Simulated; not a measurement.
The system is Au.

```
CELL_PARAMETERS angstrom
-1.65727 1.65727 1.65727
1.65727 -1.65727 1.65727
1.65727 1.65727 -1.65727
ATOMIC_POSITIONS crystal
Au 0.00000 0.00000 0.00000
```

This isn't the form of Au at room conditions, which is fcc.

```yaml
Program: an electronic-structure code
Task: relaxation of cell and atoms
Functional: RPBE
Dispersion: D3(BJ)
Potentials_or_basis: built-in PAW
Cutoff: "420 eV (not typed: the program's choice for these potentials)"
k_mesh: 11 × 11 × 11
Occupations: fermi-dirac, width 0.05 eV
Spin: no spin polarisation
```

At the start: volume 18.21 Å³/atom.

How do energy, volume and symmetry change on relaxing?

It ends after 6 steps and the volume is 14.97 Å³/atom (-17.8 %); space group Im-3m (No. 229, to 0.05 Å).

The path:
| step | energy change (eV) | largest force (eV/Å) | volume (Å³) |
| --- | --- | --- | --- |
| 1 | 0.0000 | 0.0000 | 18.21 |
| 2 | -0.3982 | 0.0000 | 15.67 |
| 3 | -0.4148 | 0.0000 | 14.55 |
| 4 | -0.4262 | 0.0000 | 14.97 |
| 5 | -0.4262 | 0.0000 | 14.97 |
| 6 | -0.4248 | 0.0000 | 14.97 |

Final structure:
```cif
data_structure
_symmetry_space_group_name_H-M 'P 1'
_symmetry_Int_Tables_number 1
_cell_length_a 2.6891
_cell_length_b 2.6891
_cell_length_c 2.6891
_cell_angle_alpha 109.471
_cell_angle_beta 109.471
_cell_angle_gamma 109.471
_cell_volume 14.97
loop_
_atom_site_label
_atom_site_type_symbol
_atom_site_fract_x
_atom_site_fract_y
_atom_site_fract_z
_atom_site_occupancy
Au1 Au 0.00000 0.00000 0.00000 1
```

Caveat: the volume moved by over 15 %; the plane-wave basis is chosen anew once the cell has moved, so the energies of steps on either side of that aren't comparable; pairwise dispersion overbinds metals, which lowers pressure and volume; the PAW data sets come from PBE, with cores solved anew for the run's functional, which leaves a small shift of forces and pressure.

Time and hardware: the RPBE+D3(BJ) cell relaxation behind this took 3.5 s (wall time) on 2 threads of Arm Neoverse V1, with a peak memory of 0.27 GiB. Command: `dft run input.yaml --threads 2 --pin off --max-ram 5632MiB --backend cpu --events-out ev --progress --plain --runs-dir out`. The host was shared with other jobs. The program was a development build.
